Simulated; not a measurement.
A run of the program:

Contents of input.yaml:

```yaml
crystal:
  lattice:
    - [4.314, 0.0, 0.0]
    - [-2.157, 3.7360335919, 0.0]
    - [0.0, 0.0, 5.512]
  atoms:
    - { symbol: Au, position: [0.0, 0.0, 0.5] }
    - { symbol: Au, position: [0.0, 0.0, 0.0] }
    - { symbol: Sn, position: [0.6666666667, 0.3333333333, 0.75] }
    - { symbol: Sn, position: [0.3333333333, 0.6666666667, 0.25] }
hamiltonian:
  xc: pbe
  pseudopotentials: { kind: paw }
kpoints:
  mp_grid: { grid: [7, 7, 5] }
scf:
  occupations: { method: gaussian, width: 0.026 }
output:
  forces: true
  stress: true
  eigenvalues: true
  write_density: true
  write_potential: true
  elf: true
  volumetric_format: npy
```

Potentials or basis: built-in PAW.

Run with:

```sh
$ dft run input.yaml --threads 2 --pin off --max-ram 5632MiB --backend cpu --events-out ev --progress --plain --runs-dir out
```

Hardware: 2 threads of Intel(R) Xeon(R) Platinum 8259CL CPU @ 2.50GHz (Skylake/Cascade Lake), with other jobs on the host.

Question: How long does it take, and how much memory?

Answer: It took 2.8 s on 2 threads of Intel(R) Xeon(R) Platinum 8259CL CPU @ 2.50GHz (Skylake/Cascade Lake), on a shared host, peak memory 0.47 GiB. Counts: scf iterations 6, plane waves 1753, k points 24, bands 40.
